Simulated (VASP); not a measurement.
BaO:

```
CELL_PARAMETERS angstrom
0.00000 2.75000 2.75000
2.75000 0.00000 2.75000
2.75000 2.75000 0.00000
ATOMIC_POSITIONS crystal
Ba 0.00000 0.00000 0.00000
O 0.50000 0.50000 0.50000
```

Base run:

```yaml
Program: VASP 6.6.1
Functional: HSE03
Potentials_or_basis: VASP PAW PBE potentials, release 64 (Ba_sv, O)
Cutoff: 520 eV
k_mesh: 6 × 6 × 6
Occupations: gaussian, width 0.02 eV
Spin: no spin polarisation
```

Its results: band gap on the k mesh 2.93 eV, direct; pressure 3.2 GPa.

**Question.** The run is repeated on the same cell with these changes: functional from HSE03 to HSE06. What comes out?

**Answer.** Band gap on the k mesh 3.19 eV, direct; pressure 3.1 GPa.

Caveats: the PAW data sets were made with another functional, which shifts forces and pressure a little; spin-orbit coupling is left out, which moves the levels of the heavy elements.

Time and hardware: of two timed runs behind this (inputs of 2 atoms), the shorter needed 23 min of wall time and the longer 24 min, on 4 MPI ranks of Intel Xeon Platinum 8375C (Ice Lake). The hosts were shared with other jobs.
